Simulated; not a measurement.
**How much do the gradients of WO₃ depend on the method?**

Cell: a COD entry, its atoms then relaxed with PBE in this cell.

```
CELL_PARAMETERS angstrom
5.55800 0.00000 0.00000
0.00000 5.55800 0.00000
0.00000 0.00000 3.74500
ATOMIC_POSITIONS crystal
W 0.50000 0.00000 0.99348
W 0.00000 0.50000 0.00652
O 0.50000 0.00000 0.49889
O 0.00000 0.50000 0.50111
O 0.25000 0.75000 0.00000
O 0.75000 0.75000 0.00000
O 0.75000 0.25000 0.00000
O 0.25000 0.25000 0.00000
```

Atom numbers follow the list; atoms alike are taken as one site, whose name carries the number of the first.

First run. The numbers come from a DFT calculation (PBE, plane waves and PAW, scalar-relativistic, 420 eV cutoff, Γ-centred 6×6×8 k-points, Fermi–Dirac smearing 0.02 eV).

```json
{"site": "W", "atom": "1", "V_zz (10²¹ V/m²)": "-27.8", "η": "0.00"}
{"site": "O3", "atom": "3", "V_zz (10²¹ V/m²)": "1.88", "η": "0.00"}
{"site": "O5", "atom": "5", "V_zz (10²¹ V/m²)": "4.71", "η": "0.24"}
```

Second run. The same atoms and settings, except that the functional is r2SCAN and the cutoff is 500 eV.

Problem. What does the second run give?

Solution. 

```
site  atom   V_zz     η  change of V_zz
   W     1  -27.7  0.00           +0.04
  O3     3   2.18  0.00           +0.30
  O5     5   5.08  0.23           +0.37
```

The largest change of V_zz is on O5, from 4.71 to 5.08. In per cent, |V_zz| changes by 0 on W, +8 to +16 on O (all sites that start above 0.5).

Without spin–orbit coupling the gradients at and beside W can be off by some per cent, at some sites by more. The database positions were far from equilibrium, so the relaxed structure may not be the compound's real one.
For the first run: At this cell the PBE pressure is -6 GPa (principal stresses up to 15 GPa in size), so it isn't the equilibrium cell of PBE. The entry's cell may itself be off. With a gap of 0.5 eV on this mesh, the gradients can still move by some per cent as the k-mesh gets denser.
For the second run: At this cell the r2SCAN pressure is -11 GPa (principal stresses up to 20 GPa in size), so it isn't the equilibrium cell of r2SCAN. The entry's cell may itself be off.

Of two timed runs behind this (inputs of 8 atoms), the shorter took 21 s of wall time and the longer 27 s, on one thread of Intel Xeon 6975P-C (Granite Rapids). Launch command: `dft run input.yaml --threads 1 --pin off --max-ram 3072MiB --backend cpu --events-out ev --progress --plain --runs-dir out`. The hosts were shared, and the program was a development build.
